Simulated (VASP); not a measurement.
# FeBiO3 (R3c) in VASP: settings compared

One crystal, FeBiO3, is run at these levels: PBEsol+U, LDA+U; tasks: relaxation of the atoms, electric field gradients.

Program: VASP 6.6.1. These are calculated values, not measurements. Logs are shortened: lines on timing, memory, paths and dates and some standing lists are left out, and cuts for length are marked.

### Step 1. Starting point

It takes space group R3c (No. 161, trigonal). The conventional cell has a = 5.588 Å, b = 5.588 Å, c = 13.867 Å, α = 90.00°, β = 90.00°, γ = 120.00°. Fe (site symmetry 3) has 6 O at 1.94 to 2.12 Å as nearest neighbours. Bi (site symmetry 3) has 6 O at 2.31 to 2.52 Å as nearest neighbours. O (site symmetry 1) is surrounded by 2 Fe at 1.94 to 2.12 Å.

### Step 2. Relaxation of the atoms, PBEsol+U, collinear spin, ferromagnetic start

The input, INCAR:

```
PREC = Accurate
ENCUT = 520
EDIFF = 1E-7
ISMEAR = -1
SIGMA = 0.02
LREAL = False
LASPH = True
NELM = 150
ALGO = Fast
ISIF = 2
LWAVE = False
LCHARG = False
ISPIN = 2
MAGMOM = 5 5 0 0 0 0 0 0 0 0
LORBIT = 11
LMAXMIX = 4
LDAU = True
LDAUTYPE = 2
LDAUL = 2 -1 -1
LDAUU = 4 0 0
LDAUJ = 0 0 0
LDAUPRINT = 1
GGA = PS
IBRION = 2
NSW = 80
EDIFFG = -0.01
LEFG = True
```

The input, KPOINTS:

```
regular mesh
0
Gamma
  5 5 5
```

The input, POSCAR:

```
FeBiO3
1.0
    2.7938000000      1.6130011821      4.6223333333
   -2.7938000000      1.6130011821      4.6223333333
    0.0000000000     -3.2260023641      4.6223333333
Fe Bi O
2 2 6
Direct
    0.2212000000      0.2212000000      0.2212000000
    0.7212000000      0.7212000000      0.7212000000
    0.0000000000      0.0000000000      0.0000000000
    0.5000000000      0.5000000000      0.5000000000
    0.3973000000      0.5233000000      0.9423000000
    0.9423000000      0.3973000000      0.5233000000
    0.5233000000      0.9423000000      0.3973000000
    0.4423000000      0.0233000000      0.8973000000
    0.0233000000      0.8973000000      0.4423000000
    0.8973000000      0.4423000000      0.0233000000
```

Potentials or basis: VASP PAW PBE potentials, release 64 (Fe, Bi_d, O).

Launch:

```bash
cat potpaw_PBE.64/Fe/POTCAR potpaw_PBE.64/Bi_d/POTCAR potpaw_PBE.64/O/POTCAR > POTCAR
mpirun -np 1 vasp_std > vasp.out
```

OUTCAR:

```text
PREC = Accurate
   ENCUT = 520
   EDIFF = 1E-7
   ISMEAR = -1
   LREAL = False
   LASPH = True
   NELM = 150
   ISIF = 2
   ISPIN = 2
   LORBIT = 11
   GGA = PS
   IBRION = 2
   NSW = 80
   EDIFFG = -0.01

 ion  position               nearest neighbor table
   1  0.221  0.221  0.221-   6 1.94   7 1.94   5 1.94   8 2.12  10 2.12   9 2.12   3 3.07   4 3.31
                             4 3.31   4 3.31
   2  0.721  0.721  0.721-  10 1.94   8 1.94   9 1.94   7 2.12   6 2.12   5 2.12   4 3.07   3 3.31
                             3 3.31   3 3.31
   3  0.000  0.000  0.000-   9 2.31  10 2.31   8 2.31   5 2.52   6 2.52   7 2.52   1 3.07   2 3.31
                             2 3.31   2 3.31
   4  0.500  0.500  0.500-   5 2.31   6 2.31   7 2.31   9 2.52  10 2.52   8 2.52   2 3.07   1 3.31
                             1 3.31   1 3.31
   5  0.397  0.523  0.942-   1 1.94   2 2.12   4 2.31   3 2.52
   6  0.942  0.397  0.523-   1 1.94   2 2.12   4 2.31   3 2.52
   7  0.523  0.942  0.397-   1 1.94   2 2.12   4 2.31   3 2.52
   8  0.442  0.023  0.897-   2 1.94   1 2.12   3 2.31   4 2.52
   9  0.023  0.897  0.442-   2 1.94   1 2.12   3 2.31   4 2.52
  10  0.897  0.442  0.023-   2 1.94   1 2.12   3 2.31   4 2.52

  LATTYP: Found a trigonal (rhomboedric) cell.
 ALAT       =     5.6367594146
 COS(alpha) =     0.5086831894

  Lattice vectors:

 A1 = (   2.7938000000,   1.6130011821,   4.6223333333)
 A2 = (  -2.7938000000,   1.6130011821,   4.6223333333)
 A3 = (   0.0000000000,  -3.2260023641,   4.6223333333)

Analysis of symmetry for initial positions (statically):
=====================================================================
 Subroutine PRICEL returns:
 Original cell was already a primitive cell.

 Routine SETGRP: Setting up the symmetry group for a
 trigonal (rhombohedral) supercell.

 Subroutine GETGRP returns: Found  6 space group operations
 (whereof  3 operations were pure point group operations)
 out of a pool of 12 trial point group operations.

The static configuration has the point symmetry C_3 .
 The point group associated with its full space group is C_3v.

Analysis of symmetry for dynamics (positions and initial velocities):
=====================================================================
 Subroutine PRICEL returns:
 Original cell was already a primitive cell.

 Routine SETGRP: Setting up the symmetry group for a
 trigonal (rhombohedral) supercell.

 Subroutine GETGRP returns: Found  6 space group operations
 (whereof  3 operations were pure point group operations)
 out of a pool of 12 trial point group operations.

The dynamic configuration has the point symmetry C_3 .
 The point group associated with its full space group is C_3v.

Analysis of structural, dynamic, and magnetic symmetry:
=====================================================================
 Subroutine PRICEL returns:
 Original cell was already a primitive cell.

 Routine SETGRP: Setting up the symmetry group for a
 trigonal (rhombohedral) supercell.

 Subroutine GETGRP returns: Found  6 space group operations
 (whereof  3 operations were pure point group operations)
 out of a pool of 12 trial point group operations.

The overall configuration has the point symmetry C_3 .
 The point group associated with its full space group is C_3v.

 Subroutine INISYM returns: Found  6 space group operations
 (whereof  3 operations are pure point group operations),
 and found     1 'primitive' translations

----------------------------------------------------------------------------------------

                                     Primitive cell

  volume of cell :     124.9806

  direct lattice vectors                    reciprocal lattice vectors
     2.793800000  1.613001182  4.622333333     0.178967714  0.103327058  0.072113651
    -2.793800000  1.613001182  4.622333333    -0.178967714  0.103327058  0.072113651
     0.000000000 -3.226002364  4.622333333     0.000000000 -0.206654116  0.072113651

  length of vectors
     5.636759415  5.636759415  5.636759415     0.218875084  0.218875084  0.218875084

  position of ions in fractional coordinates (direct lattice)
     0.221200000  0.221200000  0.221200000
[... 557 lines left out ...]
  o =  0.9799  v = -0.0000  0.0000  1.0000  0.0000  0.0000  0.0000  0.0000  0.0000  0.0000  0.0000      0.0000  0.0000  0.0000  0.0000  0.0000  0.0000  0.0000  0.0000  0.0000  0.0000
  o =  1.0488  v = -0.5623 -0.2306 -0.0000  0.7482 -0.2663  0.0000  0.0000  0.0000  0.0000  0.0000      0.0000  0.0000  0.0000  0.0000  0.0000  0.0000  0.0000  0.0000  0.0000  0.0000
  o =  1.0488  v =  0.2663  0.7482  0.0000  0.2306 -0.5623  0.0000  0.0000  0.0000  0.0000  0.0000      0.0000  0.0000  0.0000  0.0000  0.0000  0.0000  0.0000  0.0000  0.0000  0.0000

--------------------------------------- Ionic step        9  -------------------------------------------

 number of electron      81.9999993 magnetization      10.0000001

 Free energy of the ion-electron system (eV)
  ---------------------------------------------------
  ext. energy  EPLUGINS =         0.00000000
  ---------------------------------------------------
  free energy    TOTEN  =       -66.52283530 eV

  energy without entropy =      -66.52283530  energy(sigma->0) =      -66.52283530

 E-fermi :   6.2234     XC(G=0): -11.5814

 val. band max:        5.7538226651   @ k =   0.0000   0.0000   0.0000
 cond. band min:       7.1237187568   @ k =  -0.4000   0.4000   0.0000
 fundamental gap:      1.3698960916
 Fermi energy:         6.2233897493

 spin component 1

 k-point     1 :       0.0000    0.0000    0.0000
  band No.  band energies     occupation
      1     -16.5875      1.00000
      2     -16.5875      1.00000
      3     -16.4937      1.00000
      4     -16.4880      1.00000
      5     -16.4880      1.00000
      6     -16.4365      1.00000
[... 1053 lines left out ...]
     52      11.3679      0.00000
     53      14.9389      0.00000
 Fermi energy:         6.2233897493

 spin component 2

 k-point     1 :       0.0000    0.0000    0.0000
  band No.  band energies     occupation
      1     -16.5696      1.00000
      2     -16.5696      1.00000
      3     -16.4822      1.00000
      4     -16.4778      1.00000
      5     -16.4778      1.00000
      6     -16.4306      1.00000
[... 1053 lines left out ...]
     52      11.5355      0.00000
     53      16.1189      0.00000
 [bands above 53 left out]

------------------------ aborting loop because EDIFF is reached ----------------------------------------

  FORCE on cell =-STRESS in cart. coord.  units (eV):
  Direction    XX          YY          ZZ          XY          YZ          ZX
  --------------------------------------------------------------------------------------
  -------------------------------------------------------------------------------------
  Total       -1.5781458     -1.5781458     -0.9803307      0.0000000     -0.0000000      0.0000000
  in kB      -20.2309003    -20.2309003    -12.5672617      0.0000000     -0.0000000      0.0000000
  external PRESSURE =     -17.6763541 kB  Pullay stress =       0.0000000 kB
[... 25 lines left out ...]
  FREE ENERGIE OF THE ION-ELECTRON SYSTEM (eV)
  ---------------------------------------------------
  free  energy   TOTEN  =       -66.5228353008 eV

  energy  without entropy=      -66.5228353008  energy(sigma->0) =      -66.52283530

 Electric field gradients (V/A^2)
---------------------------------------------------------------------
 ion       V_xx      V_yy      V_zz      V_xy      V_xz      V_yz
---------------------------------------------------------------------
   1     -13.283   -13.283    26.565     0.000     0.000    -0.000
   2     -13.283   -13.283    26.565    -0.000    -0.000    -0.000
   3      84.841    84.841  -169.682    -0.000    -0.000    -0.000
   4      84.841    84.841  -169.682     0.000     0.000    -0.000
   5     -18.582    14.722     3.860     4.979   -14.678    -5.941
   6      10.708   -14.568     3.860    11.932    12.484    -9.741
   7       2.084    -5.944     3.860   -16.910     2.194    15.682
   8       2.084    -5.944     3.860    16.910    -2.194    15.682
   9     -18.582    14.722     3.860    -4.979    14.678    -5.941
  10      10.708   -14.568     3.860   -11.932   -12.484    -9.741
---------------------------------------------------------------------

 Electric field gradients after diagonalization (V/A^2)
 (convention: |V_zz| > |V_xx| > |V_yy|)
----------------------------------------------------------------------
 ion       V_xx      V_yy      V_zz     asymmetry (V_yy - V_xx)/ V_zz
----------------------------------------------------------------------
   1     -13.283   -13.283    26.565       0.000
   2     -13.283   -13.283    26.565       0.000
   3      84.841    84.841  -169.682       0.000
   4      84.841    84.841  -169.682       0.000
   5      20.708     5.214   -25.922       0.598
   6      20.708     5.214   -25.922       0.598
   7      20.708     5.214   -25.922       0.598
   8      20.708     5.214   -25.922       0.598
   9      20.708     5.214   -25.922       0.598
  10      20.708     5.214   -25.922       0.598
----------------------------------------------------------------------

           NMR quadrupolar parameters

 Cq : quadrupolar parameter    Cq=e*Q*V_zz/h
 eta: asymmetry parameters     (V_yy - V_xx)/ V_zz
 Q  : nuclear electric quadrupole moment in mb (millibarn)
----------------------------------------------------------------------
 ion       Cq(MHz)       eta       Q (mb)
----------------------------------------------------------------------
   1       0.064       0.000       1.000
   2       0.064       0.000       1.000
   3      -0.410       0.000       1.000
   4      -0.410       0.000       1.000
   5      -0.063       0.598       1.000
   6      -0.063       0.598       1.000
   7      -0.063       0.598       1.000
   8      -0.063       0.598       1.000
   9      -0.063       0.598       1.000
  10      -0.063       0.598       1.000
----------------------------------------------------------------------

 reached required accuracy - stopping structural energy minimisation

 total charge

# of ion       s       p       d       tot
------------------------------------------
    1        0.382   0.542   5.814   6.738
    2        0.382   0.542   5.814   6.738
    3        1.642   0.859  10.026  12.527
    4        1.642   0.859  10.026  12.527
    5        1.565   3.413   0.000   4.978
    6        1.565   3.413   0.000   4.978
    7        1.565   3.413   0.000   4.978
    8        1.565   3.413   0.000   4.978
    9        1.565   3.413   0.000   4.978
   10        1.565   3.413   0.000   4.978
--------------------------------------------------
tot         13.440  23.279  31.679  68.398

 magnetization (x)

# of ion       s       p       d       tot
------------------------------------------
    1        0.024   0.042   4.228   4.294
    2        0.024   0.042   4.228   4.294
    3        0.006   0.011   0.001   0.018
    4        0.006   0.011   0.001   0.018
    5        0.011   0.182   0.000   0.193
    6        0.011   0.182   0.000   0.193
    7        0.011   0.182   0.000   0.193
    8        0.011   0.182   0.000   0.193
    9        0.011   0.182   0.000   0.193
   10        0.011   0.182   0.000   0.193
--------------------------------------------------
tot          0.127   1.197   8.458   9.781
```

It took 61 min on 1 thread of AMD EPYC 7R43 (Zen 3), shared host; peak memory 0.42 GiB.

Results:

```yaml
Free_energy: -66.5228 eV
Energy_gained_by_relaxing: 6.9 meV/atom
Ionic_steps: 9
Pressure_after_relaxing: -1.8 GPa
Largest_force_after_relaxing: 0.008 eV/Å
Band_gap_on_the_k_mesh: 1.37 eV, indirect (least direct gap 1.42 eV)
Net_moment: 10.00 μB per cell
Site_moments: Fe +4.29; Bi +0.02; O +0.19 μB
Valence_electrons_inside_the_program's_atomic_spheres: Fe 6.74; Bi 12.53; O 4.98
```

Forces on the atoms (eV/Å):
```
Fe   0.000  0.000  0.006
Fe   0.000  0.000  0.006
Bi   0.000  0.000 -0.006
Bi   0.000  0.000 -0.006
O    0.002 -0.008  0.000
O    0.006  0.006  0.000
O   -0.008  0.003  0.000
O    0.008  0.003  0.000
O   -0.002 -0.008  0.000
O   -0.006  0.006  0.000
```

Step by step:
| step | energy change (eV) | largest force (eV/Å) | pressure (GPa) |
| --- | --- | --- | --- |
| 1 | 0.0000 | 0.4464 | -1.75 |
| 2 | -0.0393 | 0.1816 | -1.57 |
| 3 | -0.0448 | 0.2076 | -1.41 |
| 4 | -0.0544 | 0.1140 | -1.42 |
| 5 | -0.0612 | 0.1109 | -1.41 |
| 6 | -0.0654 | 0.0790 | -1.50 |
| 7 | -0.0687 | 0.0251 | -1.66 |
| 8 | -0.0687 | 0.0253 | -1.65 |
| 9 | -0.0689 | 0.0084 | -1.77 |

Final structure:
```
Fe Bi O
1.0
     2.79380    1.61300    4.62233
    -2.79380    1.61300    4.62233
     0.00000   -3.22600    4.62233
Fe Bi O
2 2 6
Direct
  0.22266 0.22266 0.22266
  0.72266 0.72266 0.72266
  0.99924 0.99924 0.99924
  0.49924 0.49924 0.49924
  0.38887 0.53687 0.93646
  0.93646 0.38887 0.53687
  0.53687 0.93646 0.38887
  0.43646 0.03687 0.88887
  0.03687 0.88887 0.43646
  0.88887 0.43646 0.03687
```

Electric field gradients, principal values (V/Å²):
```tsv
atom	Vxx	Vyy	Vzz
1 Fe	-13.283	-13.283	26.565
2 Fe	-13.283	-13.283	26.565
3 Bi	84.841	84.841	-169.682
4 Bi	84.841	84.841	-169.682
5 O	5.214	20.708	-25.922
6 O	5.214	20.708	-25.922
7 O	5.214	20.708	-25.922
8 O	5.214	20.708	-25.922
9 O	5.214	20.708	-25.922
10 O	5.214	20.708	-25.922
```

Eigenvalues of the final occupation matrices:
| site | spin | trace | eigenvalues |
| --- | --- | --- | --- |
| site 1 d | 1 | 5.04 | 0.98 0.98 0.98 1.05 1.05 |
| site 1 d | 2 | 0.80 | 0.09 0.10 0.10 0.26 0.26 |
| site 2 d | 1 | 5.04 | 0.98 0.98 0.98 1.05 1.05 |
| site 2 d | 2 | 0.80 | 0.09 0.10 0.10 0.26 0.26 |

Caveat: the PAW data sets were made with another functional, which shifts forces and pressure a little; spin-orbit coupling is left out, which as a rule narrows the gap of such compounds by several tenths of an eV; an odd mesh through Γ misses points on the zone boundary, where band edges often lie; only a ferromagnetic start was run, and an antiferromagnetic order may lie lower in energy. The state reached can hang on the start; a lower one may exist.

(Part 1 of 2 ends here.)
